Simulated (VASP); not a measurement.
# Al2O3 (R-3) in VASP: further runs

Runs on Al2O3. Level: PBE. Tasks: relaxation of cell and atoms.

Everything below comes from runs of VASP 6.6.1. Logs are shortened: lines on timing, memory, paths and dates and some standing lists are left out, and cuts for length are marked.

### 1 Starting point

Symmetry: R-3, No. 148, trigonal system. Conventional cell: a = 4.798 Å, b = 4.798 Å, c = 13.388 Å, α = 90.00°, β = 90.00°, γ = 120.00°. Al (site symmetry 3) is surrounded by 6 O at 1.83 to 2.00 Å. Al (site symmetry -3) is surrounded by 6 O at 1.92 Å. Around Al (site symmetry -3) lie 6 O at 1.91 Å. O (site symmetry 1) is surrounded by 4 Al at 1.83 to 2.00 Å.

Measurements of this composition are mostly on another form, of space group No. 167.

### 2 Relaxation of cell and atoms, PBE, target pressure 5 GPa, at which the enthalpy is minimised

File INCAR:

```
PREC = Accurate
ENCUT = 600
EDIFF = 1E-6
ISMEAR = -1
SIGMA = 0.05
LREAL = F
LASPH = T
NELM = 60
ALGO = Normal
ISIF = 3
LWAVE = F
LCHARG = F
GGA = PE
IBRION = 2
NSW = 40
EDIFFG = -0.01
PSTRESS = 50
```

File KPOINTS:

```
regular mesh
0
Gamma
  5 5 5
```

File POSCAR:

```
Al2O3
1.0
    2.3988000139      1.3849478338      4.4627087000
   -2.3988000139      1.3849478338      4.4627087000
    0.0000000000     -2.7698956675      4.4627087000
Al O
4 6
Direct
    0.6931981500      0.6931981500      0.6931981500
    0.3068018500      0.3068018500      0.3068018500
    0.5000000000      0.5000000000      0.5000000000
    0.0000000000      0.0000000000      0.0000000000
    0.1079725200      0.3960377100      0.7203614700
    0.2796385300      0.8920274800      0.6039622900
    0.6039622900      0.2796385300      0.8920274800
    0.3960377100      0.7203614700      0.1079725200
    0.7203614700      0.1079725200      0.3960377100
    0.8920274800      0.6039622900      0.2796385300
```

Potentials or basis: VASP PAW PBE potentials, release 64 (Al, O).

Command:

```console
> cat potpaw_PBE.64/Al/POTCAR potpaw_PBE.64/O/POTCAR > POTCAR
> mpirun -np 1 vasp_std > vasp.out
```

OUTCAR:

```text
PREC = Accurate
   ENCUT = 600
   EDIFF = 1E-6
   ISMEAR = -1
   LREAL = F
   LASPH = T
   NELM = 60
   ISIF = 3
   GGA = PE
   IBRION = 2
   NSW = 40
   EDIFFG = -0.01
   PSTRESS = 50

 ion  position               nearest neighbor table
   1  0.693  0.693  0.693-   5 1.83   8 1.83   9 1.83  10 2.00   6 2.00   7 2.00   3 2.59   4 2.79
                             4 2.79   4 2.79   2 2.86   2 2.86   2 2.86   3 3.35   3 3.35   3 3.35
   2  0.307  0.307  0.307-  10 1.83   7 1.83   6 1.83   5 2.00   9 2.00   8 2.00   3 2.59   4 2.79
                             4 2.79   4 2.79   1 2.86   1 2.86   1 2.86   3 3.35   3 3.35   3 3.35
   3  0.500  0.500  0.500-   7 1.92   8 1.92   6 1.92   9 1.92   5 1.92  10 1.92   1 2.59   2 2.59
                             2 3.35   1 3.35   2 3.35   2 3.35   1 3.35   1 3.35
   4  0.000  0.000  0.000-   7 1.91   8 1.91   6 1.91   9 1.91   5 1.91  10 1.91   1 2.79   1 2.79
                             2 2.79   2 2.79   1 2.79   2 2.79
   5  0.108  0.396  0.720-   1 1.83   4 1.91   3 1.92   2 2.00
   6  0.280  0.892  0.604-   2 1.83   4 1.91   3 1.92   1 2.00
   7  0.604  0.280  0.892-   2 1.83   4 1.91   3 1.92   1 2.00
   8  0.396  0.720  0.108-   1 1.83   4 1.91   3 1.92   2 2.00
   9  0.720  0.108  0.396-   1 1.83   4 1.91   3 1.92   2 2.00
  10  0.892  0.604  0.280-   2 1.83   4 1.91   3 1.92   1 2.00

  LATTYP: Found a trigonal (rhomboedric) cell.
 ALAT       =     5.2524366679
 COS(alpha) =     0.5828459811

  Lattice vectors:

 A1 = (   2.3988000139,   1.3849478338,   4.4627087000)
 A2 = (  -2.3988000139,   1.3849478338,   4.4627087000)
 A3 = (   0.0000000000,  -2.7698956675,   4.4627087000)

Analysis of symmetry for initial positions (statically):
=====================================================================
 Subroutine PRICEL returns:
 Original cell was already a primitive cell.

 Routine SETGRP: Setting up the symmetry group for a
 trigonal (rhombohedral) supercell.

 Subroutine GETGRP returns: Found  6 space group operations
 (whereof  6 operations were pure point group operations)
 out of a pool of 12 trial point group operations.

The static configuration has the point symmetry S_6 .

Analysis of symmetry for dynamics (positions and initial velocities):
=====================================================================
 Subroutine PRICEL returns:
 Original cell was already a primitive cell.

 Routine SETGRP: Setting up the symmetry group for a
 trigonal (rhombohedral) supercell.

 Subroutine GETGRP returns: Found  6 space group operations
 (whereof  6 operations were pure point group operations)
 out of a pool of 12 trial point group operations.

The dynamic configuration has the point symmetry S_6 .

 Subroutine INISYM returns: Found  6 space group operations
 (whereof  6 operations are pure point group operations),
 and found     1 'primitive' translations

----------------------------------------------------------------------------------------

                                     Primitive cell

  volume of cell :      88.9564

  direct lattice vectors                    reciprocal lattice vectors
     2.398800014  1.384947834  4.462708700     0.208437551  0.120341476  0.074693052
    -2.398800014  1.384947834  4.462708700    -0.208437551  0.120341476  0.074693052
     0.000000000 -2.769895668  4.462708700     0.000000000 -0.240682952  0.074693052

  length of vectors
     5.252436668  5.252436668  5.252436668     0.252006618  0.252006618  0.252006618

  position of ions in fractional coordinates (direct lattice)
     0.693198150  0.693198150  0.693198150
     0.306801850  0.306801850  0.306801850
     0.500000000  0.500000000  0.500000000
     0.000000000  0.000000000  0.000000000
     0.107972520  0.396037710  0.720361470
     0.279638530  0.892027480  0.603962290
     0.603962290  0.279638530  0.892027480
     0.396037710  0.720361470  0.107972520
     0.720361470  0.107972520  0.396037710
     0.892027480  0.603962290  0.279638530

  ion indices of the primitive-cell ions
   primitive index   ion index
                 1           1
                 2           2
                 3           3
                 4           4
                 5           5
                 6           6
                 7           7
                 8           8
                 9           9
                10          10

----------------------------------------------------------------------------------------

 KPOINTS: regular mesh

Automatic generation of k-mesh.
 Grid dimensions read from file:
 generate k-points for:    5    5    5

 Generating k-lattice:

  Cartesian coordinates                     Fractional coordinates (reciprocal lattice)
     0.041687510  0.024068295  0.014938610     0.200000000  0.000000000  0.000000000
    -0.041687510  0.024068295  0.014938610     0.000000000  0.200000000  0.000000000
     0.000000000 -0.048136590  0.014938610     0.000000000  0.000000000  0.200000000

  Length of vectors
     0.050401324  0.050401324  0.050401324

  Shift w.r.t. Gamma in fractional coordinates (k-lattice)
     0.000000000  0.000000000  0.000000000

 Subroutine IBZKPT returns following result:
 ===========================================

 Found     23 irreducible k-points:

 Following reciprocal coordinates:
            Coordinates               Weight
  0.000000  0.000000  0.000000      1.000000
  0.200000  0.000000  0.000000      6.000000
  0.400000  0.000000  0.000000      6.000000
  0.200000  0.200000  0.000000      6.000000
  0.400000  0.200000  0.000000      6.000000
 -0.400000 -0.000000 -0.200000      6.000000
[... 15 lines left out ...]
  0.400000  0.400000  0.400000      2.000000
 -0.400000  0.400000  0.400000      6.000000
   k-points           NKPTS =     23   k-points in BZ     NKDIM =     23   number of bands    NBANDS=     30
   number of dos      NEDOS =    301   number of ions     NIONS =     10
   total plane-waves  NPLWV =  74088
   dimension x,y,z NGX =    42 NGY =   42 NGZ =   42
   dimension x,y,z NGXF=    84 NGYF=   84 NGZF=   84
   ions per type =               4   6
   NGX,Y,Z   is equivalent  to a cutoff of  13.29, 13.29, 13.29 a.u.
   NGXF,Y,Z  is equivalent  to a cutoff of  26.59, 26.59, 26.59 a.u.
 SYSTEM =  unknown system
   PREC   = accura    normal or accurate (medium, high low for compatibility)
   ISTART =      0    job   : 0-new  1-cont  2-samecut
   ICHARG =      2    charge: 1-file 2-atom 10-const
   ISPIN  =      1    spin polarized calculation?
   LNONCOLLINEAR =      F non collinear calculations
   LSORBIT =      F    spin-orbit coupling
   LASPH  =      T    aspherical Exc in radial PAW
   ENCUT  =  600.0 eV  44.10 Ry    6.64 a.u.  10.49 10.49 10.49*2*pi/ulx,y,z
   NELM   =     60;   NELMIN=  2; NELMDL= -5     # of ELM steps
   EDIFF  = 0.1E-05   stopping-criterion for ELM
   LREAL  =      F    real-space projection
   EDIFFG = -.1E-01   stopping-criterion for IOM
   NSW    =     40    number of steps for IOM
   IBRION =      2    ionic relax: 0-MD 1-quasi-New 2-CG
   NFREE  =      1    steps in history (QN), initial steepest desc. (CG)
   ISIF   =      3    stress and relaxation
   ISYM   =      2    0-nonsym 1-usesym 2-fastsym
   POTIM  = 0.5000    time-step for ionic-motion
   TEBEG  =    0.0;   TEEND  =   0.0 temperature during run
   PSTRESS=   50.0 pullay stress
   NELECT =      48.0000    total number of electrons
   NUPDOWN=      -1.0000    fix difference up-down
   EMIN   =  10.00;   EMAX   =-10.00  energy-range for DOS
   EFERMI =   0.00;   METHOD = LEGACY
   ISMEAR =    -1;   SIGMA  =   0.05  broadening in eV -4-tet -1-fermi 0-gaus
   EFERMI_NEDOS =   21; number of points for ismear=-14 and -15
   IALGO  =     38    algorithm
   IMIX   =      4    mixing-type and parameters
     AMIX     =   0.40;   BMIX     =  1.00
     AMIX_MAG =   1.60;   BMIX_MAG =  1.00
  volume/ion in A,a.u.               =       8.90        60.03
  Fermi-wavevector in a.u.,A,eV,Ry     =   1.332793  2.518614 24.168548  1.776338
  Thomas-Fermi vector in A             =   2.461701
   LORBIT       =      0    0 simple, 1 ext, 2 COOP (PROOUT), +10 PAW based schemes
   GGA     = PE    functional components
   LHFCALC =     F    Hartree Fock is set to
   AEXX    =    0.0000 exact exchange contribution
   IVDW    =     0    specifies the selected vdW correction
   LEPSILON=     F    determine dielectric tensor
   LRPA    =     F    only Hartree local field effects (RPA)
 conjugate gradient relaxation of ions
 non-spin polarized calculation
  energy-cutoff  :      600.00
  volume of cell :       88.96
 maximum number of plane-waves:      3000
 NGX is ok and might be reduce to    42
   NGX = 21   NGY = 21   NGZ = 21

--------------------------------------- Ionic step        1  -------------------------------------------

 number of electron      47.9999995 magnetization

 Free energy of the ion-electron system (eV)
  ---------------------------------------------------
  ext. energy  EPLUGINS =         0.00000000
  ---------------------------------------------------
  free energy    TOTEN  =       -74.09765759 eV

  energy without entropy =      -74.09765759  energy(sigma->0) =      -74.09765759

------------------------ aborting loop because EDIFF is reached ----------------------------------------

  FORCE on cell =-STRESS in cart. coord.  units (eV):
  Direction    XX          YY          ZZ          XY          YZ          ZX
  --------------------------------------------------------------------------------------
  -------------------------------------------------------------------------------------
  Total        4.3019423      4.3019423      4.1109957     -0.0000000      0.0000000      0.0000000
  in kB       77.4814813     77.4814813     74.0423769     -0.0000002      0.0000000      0.0000000
  external PRESSURE =      26.3351132 kB  Pullay stress =      50.0000000 kB
[... 353 lines left out ...]
  enthalpy is  TOTEN    =       -71.3347378337 eV   P V=        2.7967710238

--------------------------------------- Ionic step        9  -------------------------------------------

 number of electron      47.9999998 magnetization

 Free energy of the ion-electron system (eV)
  ---------------------------------------------------
  ext. energy  EPLUGINS =         0.00000000
  ---------------------------------------------------
  free energy    TOTEN  =       -74.13178848 eV

  energy without entropy =      -74.13178848  energy(sigma->0) =      -74.13178848

 E-fermi :   6.5535     XC(G=0): -11.3125

 val. band max:        5.3716652403   @ k =   0.2000   0.2000   0.2000
 cond. band min:      11.3198475867   @ k =   0.0000   0.0000   0.0000
 fundamental gap:      5.9481823464
 Fermi energy:         6.5534519628

 k-point     1 :       0.0000    0.0000    0.0000
  band No.  band energies     occupation
      1     -13.7694      2.00000
      2     -11.4241      2.00000
      3     -11.0978      2.00000
      4     -11.0978      2.00000
      5     -11.0703      2.00000
      6     -11.0703      2.00000
[... 785 lines left out ...]
  FREE ENERGIE OF THE ION-ELECTRON SYSTEM (eV)
  ---------------------------------------------------
  free  energy   TOTEN  =       -74.1317884806 eV

  energy  without entropy=      -74.1317884806  energy(sigma->0) =      -74.13178848

  enthalpy is  TOTEN    =       -71.3347679439 eV   P V=        2.7970205367

 reached required accuracy - stopping structural energy minimisation
```

It took 4.2 min on 1 thread of Intel Xeon 6975P-C (Granite Rapids), shared host; peak memory 0.28 GiB.

Results:

```yaml
Free_energy: -74.1318 eV
Relaxed_volume: 8.96 Å³/atom
Relaxed_cell: a = 5.260 Å, b = 5.260 Å, c = 5.260 Å, α = 54.46°, β = 54.46°, γ = 54.46°
Space_group_after_relaxing_to_0.05_Å: R-3 (No. 148)
Energy_change_on_relaxing_the_enthalpy_is_what_falls: -3.4 meV/atom
Ionic_steps: 9
Pressure_after_relaxing: 5.0 GPa
Largest_force_after_relaxing: 0.004 eV/Å
Band_gap_on_the_k_mesh: 5.95 eV, indirect (least direct gap 5.96 eV)
```

Forces in eV/Å, atoms in the order of the input:
```
Al   0.000  0.000  0.002
Al   0.000  0.000 -0.002
Al   0.000  0.000  0.000
Al   0.000  0.000  0.000
O    0.002  0.001  0.003
O    0.002 -0.001 -0.003
O    0.000  0.003 -0.003
O    0.000 -0.003  0.003
O   -0.002  0.001  0.003
O   -0.002 -0.001 -0.003
```

The path:
```
step  energy change (eV)  largest force (eV/Å)  pressure (GPa)  volume (Å³)
   1              0.0000                0.2434            7.63        88.96
   2             -0.0580                0.1788            1.79        90.85
   3             -0.0403                0.0701            4.74        89.87
   4             -0.0376                0.0425            4.87        89.75
   5             -0.0355                0.0254            4.97        89.68
   6             -0.0349                0.0219            4.99        89.66
   7             -0.0342                0.0160            5.01        89.63
   8             -0.0339                0.0139            5.02        89.62
   9             -0.0341                0.0042            5.01        89.63
```

Final structure:
```
CELL_PARAMETERS angstrom
2.40693 1.38964 4.46599
-2.40693 1.38964 4.46599
0.00000 -2.77929 4.46599
ATOMIC_POSITIONS crystal
Al 0.69399 0.69399 0.69399
Al 0.30601 0.30601 0.30601
Al 0.50000 0.50000 0.50000
Al 0.00000 0.00000 0.00000
O 0.10808 0.39611 0.72210
O 0.27790 0.89192 0.60389
O 0.60389 0.27790 0.89192
O 0.39611 0.72210 0.10808
O 0.72210 0.10808 0.39611
O 0.89192 0.60389 0.27790
```

Caveat: the cell is relaxed towards a set pressure, so the enthalpy falls and the energy may rise; an odd mesh through Γ misses points on the zone boundary, where band edges often lie. PBE gaps usually lie below the measured ones, often by a third to a half.

### 3 Relaxation of cell and atoms, PBE, target pressure 10 GPa, at which the enthalpy is minimised

Changes to INCAR since step 2:

```diff
@@ -16,2 +16,2 @@
 EDIFFG = -0.01
-PSTRESS = 50
+PSTRESS = 100
```

KPOINTS is that of step 2.

POSCAR is that of step 2.

Potentials or basis: VASP PAW PBE potentials, release 64 (Al, O).

Command:

```console
> cat potpaw_PBE.64/Al/POTCAR potpaw_PBE.64/O/POTCAR > POTCAR
> mpirun -np 1 vasp_std > vasp.out
```

It took 4.1 min on 1 thread of Intel Xeon 6975P-C (Granite Rapids), shared host; peak memory 0.29 GiB.

The run converged. Its results:

- Free energy: -74.0361 eV
- Relaxed volume: 8.76 Å³/atom
- Relaxed cell: a = 5.212 Å, b = 5.212 Å, c = 5.212 Å, α = 54.62°, β = 54.62°, γ = 54.62°
- Space group after relaxing (to 0.05 Å): R-3 (No. 148)
- Energy change on relaxing (the enthalpy is what falls): +6.2 meV/atom
- Ionic steps: 11
- Pressure after relaxing: 10.0 GPa
- Band gap on the k mesh: 6.18 eV, direct

Step by step:
```tsv
step	energy change (eV)	largest force (eV/Å)	pressure (GPa)	volume (Å³)
1	0.0000	0.2434	7.63	88.96
2	0.0868	0.1279	11.51	87.28
3	0.0722	0.1403	10.96	87.50
4	0.0558	0.1019	9.59	87.69
5	0.0577	0.1012	9.85	87.66
6	0.0610	0.0460	10.03	87.59
7	0.0615	0.0405	10.05	87.58
8	0.0605	0.0132	9.99	87.59
9	0.0604	0.0132	9.97	87.59
10	0.0604	0.0129	9.97	87.59
11	0.0616	0.0017	10.02	87.57
```

Final structure:
```xyz
10
Lattice="2.3914 1.3807 4.4204 -2.3914 1.3807 4.4204 0.0000 -2.7614 4.4204" Properties=species:S:1:pos:R:3 pbc="T T T"
Al    0.0000    0.0000    9.2107
Al    0.0000    0.0000    4.0504
Al    0.0000    0.0000    6.6306
Al   -2.3914    1.3807    4.4204
O    -0.6878   -1.3016    5.4278
O    -1.4711   -0.0551    7.8334
O     0.7833   -1.2465    7.8334
O    -0.7833    1.2465    5.4278
O     1.4711    0.0551    5.4278
O     0.6878    1.3016    7.8334
```

Levels at points of the mesh, in eV from the valence-band top:
```csv
k point,band 20,band 21,band 22,band 23,band 24,band 25,band 26,band 27,band 28,band 29
"(0.00, 0.00, 0.00)",-0.78,-0.78,-0.04,-0.04,0.00,6.18,9.04,11.05,11.85,11.85
```

Caveat: the cell is relaxed towards a set pressure, so the enthalpy falls and the energy may rise. PBE gaps usually lie below the measured ones, often by a third to a half.
